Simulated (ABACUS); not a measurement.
The system is NiBi.

```
Bi Ni
1.0
     4.11794    0.00000    0.00000
    -2.05897    3.56624    0.00000
     0.00000    0.00000    5.24381
Bi Ni
2 2
Direct
  0.66667 0.33333 0.75000
  0.33333 0.66667 0.25000
  0.00000 0.00000 0.00000
  0.00000 0.00000 0.50000
```

The cell comes from a database or a generator and needn't be the stable form of this composition.

| Quantity | Value |
| --- | --- |
| Program | ABACUS 3.10.1 |
| Task | single point |
| Functional | PBE |
| Potentials or basis | PseudoDojo NC SR 0.4.1 PBE standard |
| Cutoff | 1333 eV |
| Density cutoff | 5333 eV |
| Basis | plane waves |
| k mesh | 8 × 8 × 5 |
| Occupations | fermi-dirac, width 0.05 eV |
| Spin | collinear spin, ferromagnetic start |
| Starting moments | [0.0, 0.0, 1.0, 1.0] μB |

On this cell: pressure 3.5 GPa; largest force under 0.003 eV/Å; net moment 0.00 μB per cell; band gap on the k mesh none (metal or under the smearing width).

The same run follows on a disturbed copy (atoms moved at random, drawn with an rms of 0.05 Å):

```
Bi Ni
1.0
     4.11794    0.00000    0.00000
    -2.05897    3.56624    0.00000
     0.00000    0.00000    5.24381
Bi Ni
2 2
Direct
  0.67639 0.34083 0.75690
  0.34432 0.66991 0.24725
  0.01749 0.01753 0.99706
  0.00331 0.99455 0.49972
```

What does the disturbed cell give?

The energy (extrapolated to zero smearing) moves by +4.0 meV/atom; pressure 3.6 GPa; largest force 0.316 eV/Å; net moment 0.00 μB per cell; band gap on the k mesh none (metal or under the smearing width).

Forces on the atoms (eV/Å):
```
Bi   0.051 -0.024 -0.311
Bi  -0.057  0.081  0.209
Ni  -0.024 -0.199  0.120
Ni   0.030  0.142 -0.018
```

Stress tensor (GPa, compression positive):
```
 3.78  0.15 -0.02
 0.15  4.03  0.02
-0.02  0.02  2.99
```

Caveats: spin-orbit coupling is left out, which moves the levels of the heavy elements.

Timing: of two timed runs behind this (PBE single point; inputs of 4 atoms), the shorter took 2.7 min of wall time and the longer 15 min, on 4 MPI ranks of Intel Xeon Platinum 8488C (Sapphire Rapids). Launch command: `OMP_NUM_THREADS=1 mpirun -np 4 abacus > log`. The hosts were shared with other jobs.
